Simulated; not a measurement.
# Sensitivity of the gradients in BP with Hf replacing B to the input

Cell: a supercell of BP (zinc blende type, F-43m) built from an entry of the Crystallography Open Database (COD), with the ions relaxed around the defect (PBE).

Space group Imm2 (No. 44); a = 9.6266, b = 9.6266, c = 13.6140 Å.

| site | Wyckoff | site symmetry | x | y | z |
| --- | --- | --- | --- | --- | --- |
| Hf | 2a | mm2 | 0.0000 | 0.0000 | 0.9737 |
| B2 | 4c | .m. | 0.3400 | 0.0000 | 0.0041 |
| B4 | 8e | 1 | 0.1694 | 0.1724 | 0.8308 |
| B5 | 4d | m.. | 0.5000 | 0.1674 | 0.8346 |
| B7 | 8e | 1 | 0.3319 | 0.3333 | 0.6685 |
| B9 | 4d | m.. | 0.0000 | 0.3335 | 0.6678 |
| B13 | 4c | .m. | 0.3332 | 0.0000 | 0.6674 |
| B15 | 2a | mm2 | 0.0000 | 0.0000 | 0.6674 |
| B16 | 4d | m.. | 0.5000 | 0.1636 | 0.5011 |
| B17 | 8e | 1 | 0.8336 | 0.1665 | 0.5011 |
| B25 | 4c | .m. | 0.6671 | 0.0000 | 0.3343 |
| B26 | 2a | mm2 | 0.0000 | 0.0000 | 0.3343 |
| P28 | 4c | .m. | 0.2151 | 0.0000 | 0.8954 |
| P29 | 2b | mm2 | 0.5000 | 0.0000 | 0.9199 |
| P31 | 8e | 1 | 0.3339 | 0.1694 | 0.7493 |
| P33 | 4d | m.. | 0.0000 | 0.1659 | 0.7505 |
| P34 | 4d | m.. | 0.5000 | 0.3185 | 0.5928 |
| P35 | 8e | 1 | 0.8332 | 0.3325 | 0.5846 |
| P40 | 2b | mm2 | 0.5000 | 0.0000 | 0.5837 |
| P41 | 4c | .m. | 0.8332 | 0.0000 | 0.5842 |
| P43 | 8e | 1 | 0.6671 | 0.1658 | 0.4181 |
| P44 | 4d | m.. | 0.0000 | 0.1664 | 0.4176 |
| P52 | 4c | .m. | 0.8338 | 0.0000 | 0.2510 |
| P54 | 2b | mm2 | 0.5000 | 0.0000 | 0.2512 |

One atom of each set is listed; the run and its k-mesh use a cell of 54 atoms with edges of 9.63, 9.63, 9.63 Å.

Reference run. The numbers come from a DFT calculation (PBE, plane waves and PAW, scalar-relativistic, collinear spin, 420 eV cutoff, Γ-centred 3×3×3 k-points, Fermi–Dirac smearing 0.01 eV). Start moments as typed (μB): 1 on each Hf, none on the rest.

Task: The input is changed as follows: `scf.occupations.width`: 0.01 → not typed; `scf.occupations.method`: fermi_dirac → tetrahedron_uncorrected; `scf.initial_density.chi_scale`: not typed → 0.1; `hamiltonian.xc`: pbe → pbesol. What happens to V_zz (10²¹ V/m²) and η?

Result: 

```csv
site,V_zz reference,η reference,V_zz changed,η changed
Hf,15.59,0.50,15.25,0.57
B2,0.43,0.56,0.41,0.53
B4,0.37,0.41,0.36,0.38
P28,-9.81,0.15,-9.50,0.16
P29,-0.95,0.13,-0.93,0.09
P31,-0.93,0.23,-0.93,0.23
P34,-6.71,0.17,-6.48,0.17
P35,0.47,0.57,0.48,0.56
P40,0.56,0.73,0.55,0.71
P43,0.60,0.73,0.59,0.74
P52,0.25,0.91,0.27,0.86
P54,0.083,0.80,0.071,0.89
```

The largest change of V_zz is on Hf, from 15.59 to 15.25. In per cent, |V_zz| changes by -2 on Hf, -4 to -3 on P (all sites that start above 2). The table leaves out 12 of the 24 sites, with |V_zz| up to 0.88; their tensors move by 0.02 at most along any direction. The statements above cover all sites. Its pressure is 3 GPa, against 7 GPa in the reference run. New warnings: band table not solved further.

On the reference run: The defect repeats with the cell of 54 atoms, so it feels its images: sites between two images don't show the values beside a lone defect, and zeros or small values of η there can come from the images' arrangement. The centre was started off its lattice site, so that it could distort. The defect cell has no gap above 0.1 eV on its mesh, so the values can hang on the smearing and the k-mesh. Without spin–orbit coupling the gradients at and beside Hf can be off by some per cent, at some sites by more. The cell keeps the host's lattice, where the PBE pressure is 7 GPa. The start moments die out, and the run ends without spin.

Of two timed runs behind this (inputs of 54 atoms), the shorter needed 95 s of wall time and the longer 8 min, on 4 threads of Intel Xeon Platinum 8375C (Ice Lake). Launch command: `dft run input.yaml --threads 4 --pin off --max-ram 8192MiB --backend cpu --events-out ev --progress --plain --runs-dir out`. The machines were shared, so the times are rough. The program was a development build.
